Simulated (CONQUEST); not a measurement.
Runs of CONQUEST 1.3 on GeSe. It takes space group Fm-3m (No. 225, cubic). The conventional cell has a = 5.617 Å, b = 5.617 Å, c = 5.617 Å, α = 90.00°, β = 90.00°, γ = 90.00°. Se (site symmetry m-3m) is surrounded by 6 Ge at 2.81 Å. Ge (site symmetry m-3m) has 6 Se at 2.81 Å as nearest neighbours. Measurements of this composition are mostly on another form, of space group No. 62.

```tsv
task	level	potentials or basis	spin	fixed moment (μB)	cell	k mesh	smearing	other keys	pressure (GPa)	moment (μB)
single point	PBE	PseudoDojo NC PBE, DZP, grid cutoff 120 Ha	off	-	as given	7 × 7 × 5	fermi-dirac 0.05 eV	-	2.4	-
band structure	PBE+D2	PseudoDojo NC PBE, SZP, grid cutoff 80 Ha	collinear, random start	-	atoms moved at random, drawn with an rms of 0.02 Å	7 × 7 × 5	methfessel-paxton of order 1 0.05 eV	SC.LateStageReset = 2	-	0.00
single point	PBEint	PseudoDojo NC PBEsol, DZP, grid cutoff 100 Ha	collinear, ferrimagnetic start	-	as given	5 × 5 × 4	fermi-dirac 0.01 eV	IO.Iprint = 1; SC.LinearMixingFactor = 0.7; …	(a)	0.00
single point	PBE	PseudoDojo NC PBE, DZP, grid cutoff 120 Ha	off	-	atoms moved at random, drawn with an rms of 0.05 Å	7 × 7 × 5	fermi-dirac 0.05 eV	-	3.0	-
single point	PBEsol	PseudoDojo NC PBEsol, SZ, grid cutoff 100 Ha	collinear, ferromagnetic start	0	volume scaled by 1.25	5 × 5 × 3	methfessel-paxton of order 1 0.2 eV	-	-6.0	0.00
```

**Question.** Estimate the missing entries.

**Answer.** (a) 1.2.

Caveats: the basis of atomic orbitals isn't converged, which shifts pressures, moduli and gaps; the box holds several primitive cells, so bands are folded and the points are those of the box's own zone (some runs); the atomic basis is small (some runs); the run breaks the cell's symmetry a little (some runs); pairwise dispersion overbinds metals, which lowers pressure and volume (some runs); the potentials were made for another functional, which shifts forces and pressure (some runs).

Wall times: PBE+D2 band structure, 5.5 s; PBEsol single point, 12 s; PBEint single point, 54 s; PBE single point (2 runs), 56 to 69 s each. They ran on one thread of Intel Xeon 6975P-C (Granite Rapids) or Intel Xeon Platinum 8559C (Emerald Rapids). Launch command of the longest: `Conquest`. This isn't a like-for-like benchmark. The hosts were shared, so the times are rough.
